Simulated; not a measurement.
# Al₄W (Cm)

Level of theory: DFT PBE, scalar-relativistic, plane waves, PAW.

Plane waves to 420 eV, a k mesh through Γ of 8×8×8 on the computed 15-atom cell and Gaussian smearing (0.10 eV); no spin polarisation.

The structure is relaxed at this level of theory with its symmetry kept. Whether it is the stable form of this composition wasn't checked.

Symmetry: Cm, No. 8, monoclinic system. The conventional cell has a = 5.280 Å, b = 17.822 Å, c = 5.242 Å, α = 90.00°, β = 100.00°, γ = 90.00°. Around Al (site symmetry m) lie 7 Al at 2.68 to 3.03 Å and 4 W at 2.71 to 2.85 Å. Around Al (site symmetry m) lie 5 Al at 2.65 to 3.03 Å and 4 W at 2.69 to 2.83 Å. Al (site symmetry 1) has 2 W at 2.56 Å and 6 Al at 2.75 to 2.88 Å as nearest neighbours. Around Al (site symmetry 1) lie 7 Al at 2.65 to 3.00 Å and 3 W at 2.66 to 2.75 Å. Around Al (site symmetry 1) lie 3 W at 2.67 to 2.76 Å and 6 Al at 2.68 to 3.07 Å. Al (site symmetry 1) has 8 Al at 2.68 to 2.99 Å and 2 W at 2.74 to 2.81 Å as nearest neighbours. Around Al (site symmetry 1) lie 8 Al at 2.64 to 2.87 Å and 2 W at 2.73 to 2.79 Å. Around W (site symmetry m) lie 10 Al at 2.56 to 2.83 Å.

| Quantity | Value |
| --- | --- |
| Volume per atom | 16.19 Å³ |
| Formation energy from the elements' standard states (uncorrected) | -0.144 eV/atom |
| Kohn–Sham band gap | none (metal) |
| Density of states at the Fermi level | 5.76 states/eV per cell |
| Löwdin character within 0.5 eV of the Fermi level | W 5d 53 %, Al 3p 36 % |

Spin-orbit coupling is left out, which matters for the bands of heavy elements.

Cost: 1 run of about 25 core-minutes, on Arm Neoverse V1 (shared hosts).